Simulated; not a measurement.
## PtSeS: generalised stacking fault

All numbers below come from DFT PBE+D3(BJ), scalar-relativistic, plane waves, PAW. Settings: plane waves to 420 eV, k-mesh 15×15×4 (Γ-centred), Gaussian smearing 0.15 eV. Spin–orbit coupling is left out, which can shift energies with elements as heavy as these. No spin polarisation. Energies are free energies at this smearing, counted from the undisturbed cell; pressure is positive in compression.

Zero of the scan (relaxed at this level; it needn't be the usual structure):

```yaml
crystal:
  lattice:
    - [-3.67787, 0.00000, 0.00000]
    - [-1.83893, -3.18513, 0.00000]
    - [0.00000, 0.00000, 14.14041]
  atoms:
    - { symbol: Pt, position: [0.33333, 0.33333, 0.83793] }
    - { symbol: Pt, position: [0.33333, 0.33333, 0.17127] }
    - { symbol: Pt, position: [0.33333, 0.33333, 0.50460] }
    - { symbol: Se, position: [0.00000, 0.00000, 0.07853] }
    - { symbol: Se, position: [0.00000, 0.00000, 0.41186] }
    - { symbol: Se, position: [0.00000, 0.00000, 0.74520] }
    - { symbol: S, position: [0.66667, 0.66667, 0.92142] }
    - { symbol: S, position: [0.66667, 0.66667, 0.25475] }
    - { symbol: S, position: [0.66667, 0.66667, 0.58809] }
```

The cut lies on the cell's a–b face, a (0 0 1) plane (indices in the standard cell, whose axes needn't be the Cartesian ones shown) of area 11.71 Å², between layers 2.22 Å apart. Vector c is tilted by f times 1·a + 1·b (length 6.370 Å) with the atoms' Cartesian places fixed: one unrelaxed fault a cell. The cell is metallic on the mesh throughout.

```
     f  γ (mJ/m²) shear traction, the slope of γ along the slip (GPa)
0.0000          0                                                  0.0
0.0833          ?                                                    ?
0.1667        359                                                  4.2
0.3333        522                                                  0.0
0.5000        921                                                  7.9
0.6667          ?                                                  0.0
0.8333        672                                                -12.0
```

Give the withheld values.

γ (mJ/m²) at f = 0.0833: 120; shear traction, the slope of γ along the slip (GPa) at f = 0.0833: 4.0; γ (mJ/m²) at f = 0.6667: 1557.

Cost: 7 runs of about 31 core-minutes in all, on Arm Neoverse V1 (shared hosts).